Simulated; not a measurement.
Input and command of a plane-wave DFT calculation:

```yaml
crystal:
  lattice:
    - [6.511011052, 0.0, 0.0]
    - [0.0, 6.511011052, 0.0]
    - [0.0, 0.0, 6.511011052]
  atoms:
    - { symbol: Hf, position: [0.25, 0.25, 0.25] }
    - { symbol: Ti, position: [0.5, 0.0, 0.0] }
    - { symbol: Ti, position: [0.0, 0.5, 0.0] }
    - { symbol: Ti, position: [0.0, 0.0, 0.5] }
    - { symbol: Ti, position: [0.5, 0.5, 0.0] }
    - { symbol: Ti, position: [0.5, 0.0, 0.5] }
    - { symbol: Ti, position: [0.75, 0.25, 0.25] }
    - { symbol: Ti, position: [0.0, 0.5, 0.5] }
    - { symbol: Ti, position: [0.25, 0.75, 0.25] }
    - { symbol: Ti, position: [0.25, 0.25, 0.75] }
    - { symbol: Ti, position: [0.5, 0.5, 0.5] }
    - { symbol: Ti, position: [0.75, 0.75, 0.25] }
    - { symbol: Ti, position: [0.75, 0.25, 0.75] }
    - { symbol: Ti, position: [0.25, 0.75, 0.75] }
    - { symbol: Ti, position: [0.75, 0.75, 0.75] }
basis:
  ecutwfc: 420
  xc_grid: 2
kpoints:
  mp_grid: { grid: [4, 4, 4], shift: [0.5, 0.5, 0.5] }
hamiltonian:
  xc: pbe
scf:
  occupations: { method: gaussian, width: 0.1 }
output:
  forces: true
  stress: false
  eigenvalues: true
  write_density: true
  write_potential: true
  elf: true
  volumetric_format: npy
relax:
  adjacent_minimum: "off"
  f_tol: 0.02
  max_steps: 60
```

```bash
dft run input.yaml --threads 4 --pin off --max-ram 10240MiB --backend cpu --events-out ev --progress --plain --runs-dir out
```

Processor: Intel(R) Xeon(R) Platinum 8488C (Sapphire Rapids), 4 threads, on a host shared with other jobs.

Estimate time, memory and problem size.

About 2 min on 4 threads of Intel(R) Xeon(R) Platinum 8488C (Sapphire Rapids), on a shared host, peak memory 1.1 GiB. It solves 117 bands at 10 k points (the mesh reduced by symmetry) with about 5449 plane waves, in 98 SCF iterations over 13 ionic steps.
